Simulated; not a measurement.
# HfSeS (P3m1), stationary points along a deformation path

These are results of DFT r2SCAN, scalar-relativistic, plane waves, PAW, not measurements. The runs took a 500 eV cutoff, a Γ-centred 9×9×6 mesh and Gaussian smearing (0.05 eV). Spin–orbit coupling is left out, which matters for the heavy elements here. No spin polarisation. Energies are free energies at this smearing, counted from the undisturbed cell; pressure is positive in compression.

Zero of the scan (as given, not relaxed at this level; it stands at 0.7 GPa, and it needn't be the usual structure):

```
CELL_PARAMETERS angstrom
3.70204 0.00000 0.00000
-1.85102 3.20606 0.00000
0.00000 0.00000 6.28316
ATOMIC_POSITIONS crystal
Hf 0.66667 0.33333 0.98812
Se 0.00000 0.00000 0.24248
S 0.33333 0.66667 0.76939
```

At fixed volume and fractional coordinates, lengths along (0.000, 0.000, 1.000) are scaled against those across it; ρ is that ratio over its starting value. V = 24.858 Å³/atom. Δσ is the stress along the axis less the mean stress across it (compression positive).

| ρ | ΔE (meV/atom) | Δσ (GPa) | space group |
| --- | --- | --- | --- |
| 0.850 | 84.8 | 9.41 | P3m1 |
| 0.920 | 23.8 | 5.34 | P3m1 |
| 1.000 | 0.0 | -0.02 | P3m1 |
| 1.100 | 37.1 | -7.84 | P3m1 |
| 1.200 | 145.0 | -15.62 | P3m1 |

Question: How does the stress give the slope of the energy, and where is the energy stationary?

Answer: Along the path d ln(length) is 2/3 d ln ρ on the axis and −1/3 d ln ρ across it, so dE/d ln ρ = −(2/3) V Δσ: the energy falls with ρ where Δσ is positive. Δσ vanishes or changes sign at ρ = 1.000 (P3m1), a minimum at 0.0 meV/atom. Pairs of stationary points between two samples would go unseen, and could change a minimum read from distant neighbours into a maximum.

Question: Integrate that slope from ρ = 1 to 1.200 by the trapezoid rule.

Answer: With V/N in Å³ and 1 eV/Å³ = 160.2 GPa the slopes at ρ = 1.000, 1.100, 1.200 are 2, 811, 1616 meV/atom per unit of ln ρ. The steps add 38.7 + 105.6 = 144.3 meV/atom, against 145.0 from the energies; the trapezoid rule misses the curvature of the slope within each step.

Forces appear on the atoms along this scan, and letting them relax would lower the energy and soften the response. The gap closes along the scan, which can put kinks into the curve.

Timing: 5 of the runs behind this (r2SCAN single point; inputs of 3 atoms) took 22 to 27 s of wall time each (median 24 s), on one thread (processor not recorded). Launch command: `dft run input.yaml --threads 1 --pin off --max-ram 1228MiB --backend cpu --events-out ev --progress --plain --runs-dir out`. The program was a development build.
